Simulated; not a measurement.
**Ta$_{2}$Si: do energies and stresses tell the same story?**

Computed with DFT PBE, scalar-relativistic, plane waves, PAW.

Cutoff 420 eV; k points 10×10×10 on the computed 6-atom cell (Γ-centred); Gaussian smearing, width 0.10 eV; no spin polarisation.

Relaxed cell: I4/mcm, a = 6.193 Å, b = 6.193 Å, c = 5.083 Å, α = 90.00°, β = 90.00°, γ = 90.00°, 6 atoms in the primitive cell. Whether it is the stable form of this composition wasn't checked.

Energies at zero smearing and pressures from the stress tensor, at volumes with shape and atoms relaxed:
```csv
V (Å³/atom),E − E(first) (meV/atom),P (GPa)
14.781,0.00,24.52
15.268,-59.88,15.08
15.755,-93.06,6.96
16.242,-103.33,0.00
16.730,-93.96,-5.97
17.217,-67.80,-11.08
```

Check P = −dE/dV between neighbouring volumes, and get the bulk modulus from the pressures alone.

With 1 eV/Å³ = 160.2 GPa:
```csv
middle V (Å³/atom),−ΔE/ΔV (GPa),mean P (GPa)
15.024,19.687,19.802
15.512,10.913,11.022
15.999,3.375,3.482
16.486,-3.080,-2.983
16.973,-8.603,-8.522
```

The two differ by 0.11 GPa at most. The mean of two end pressures misses the average over a step by about ΔV² P″/12, up to 0.12 GPa here; with that taken off 0.02 GPa remains. Around V = 16.242 Å³/atom, the two neighbours give B = −V ΔP/ΔV = 16.242 × 12.93 / 0.975 = 215.5 GPa, against B0 = 214.7 GPa from the Birch–Murnaghan fit of the energies.

Spin–orbit coupling is left out, which can shift energies with elements as heavy as these.

Wall-clock times with 6 atoms in the input, where recorded: PBE cell relaxation, 77 s on 2 threads of Arm Neoverse V1; PBE single point, 2.5 min on one thread of Intel Xeon Platinum 8375C (Ice Lake); PBE fixed-volume relaxation (5 runs), 2.3 to 2.6 min each on one thread of AMD EPYC 7571. This isn't a like-for-like benchmark. The hosts were shared, and the program was a development build.
